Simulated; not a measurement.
A plane-wave DFT run (scalar-relativistic PAW potentials unless the input names others): input and command.

```yaml
crystal:
  lattice:
    - [0.0, 2.8726922674, 2.729057654]
    - [2.8726922674, 0.0, 2.729057654]
    - [2.8726922674, 2.8726922674, 0.0]
  atoms:
    - { symbol: Ga, position: [0.0, 0.0, 0.0] }
    - { symbol: As, position: [0.75, 0.75, 0.75] }
basis:
  ecutwfc: 420
kpoints:
  mp_grid: { grid: [10, 10, 10] }
hamiltonian:
  xc: lda+u
scf:
  occupations: { method: gaussian, width: 0.03 }
  max_iter: 60
output:
  forces: true
  eigenvalues: true
  stress: true
```

```bash
dft run input.yaml --threads 2 --pin off --max-ram 5120MiB --backend cpu --events-out ev --progress --plain --runs-dir out
```

Task: What is wrong with this input?

Result: The program refuses it, because of an unknown functional (hamiltonian.xc: "pbe" → "lda+u"). With the sound run's settings it is accepted.

Abridged log:
```
Error: YAML parse error: error: line 14 column 7: hamiltonian.xc: unknown variant `lda+u`, expected one of `lda`, `lda-pw`, `pw92`, `pbe`, `pbesol`, `rpbe`, `revpbe`, `blyp`, `pbe0`, `revpbe0`, `b3lyp`, `b3lyp5`, `hse06`, `wpbeh`, `hiss`, `lc_wpbe`, `cam_b3lyp`, `hf`, `r2scan`, `r2scanh`, `r2scan0`, `r2scan50`
  --> <input>:14:7
   |
12 |   mp_grid: { grid: [10, 10, 10] }
13 | hamiltonian:
14 |   xc: lda+u
   |       ^ hamiltonian.xc: unknown variant `lda+u`, expected one of `lda`, `lda-pw`, `pw92`, `pbe`, `pbesol`, `rpbe`, `revpbe`, `blyp`, `pbe0`, `revpbe0`, `b3lyp`, `b3lyp5`, `hse06`, `wpbeh`, `hiss`, `lc_wpbe`, `cam_b3lyp`, `hf`, `r2scan`, `r2scanh`, `r2scan0`, `r2scan50`
15 | scf:
16 |   occupations: { method: gaussian, width: 0.03 }
   |
```